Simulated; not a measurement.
The system is Ta2O5.

```xyz
7
Lattice="3.6770 0.0000 0.0000 0.0000 3.8970 0.0000 0.0000 0.0000 6.2170" Properties=species:S:1:pos:R:3 pbc="T T T"
Ta    0.0000    0.0000    0.0000
Ta    1.8385    0.0000    3.1085
O     0.0000    1.9485    0.0000
O     1.8385    0.0000    0.0000
O     1.8385    1.9485    3.1085
O     0.0000    0.0000    4.2338
O     0.0000    0.0000    1.9832
```

Base run:

- Program: an electronic-structure code
- Functional: PBE
- Potentials or basis: built-in PAW
- Cutoff: 420 eV (not typed: the program's choice for these potentials)
- k mesh: 13 × 12 × 8
- Occupations: fermi-dirac, width 0.05 eV
- Spin: no spin polarisation

Its results: band gap on the k mesh 0.25 eV, indirect (least direct gap 0.42 eV); pressure 8.6 GPa; largest force 0.849 eV/Å.

The run is repeated on the same cell with these changes: k mesh from 13 × 12 × 8 to 5 × 5 × 3. What comes out?

Band gap on the k mesh 0.47 eV, indirect (least direct gap 0.65 eV); pressure 8.6 GPa; largest force 0.853 eV/Å.

Caveats: odd divisions of the mesh miss points on the zone boundary, where band edges often lie, so the gap on the mesh can be too wide; spin-orbit coupling is left out, which moves the levels of the heavy elements.

A k mesh can miss the band edges.

Cost: of two timed runs behind this (PBE single point; inputs of 7 atoms), the shorter took 1.1 s of wall time and the longer 9.5 s, on 4 threads of Arm Neoverse V2 or Intel Xeon Platinum 8259CL (Skylake/Cascade Lake). The hosts were shared with other jobs. The program was a development build.
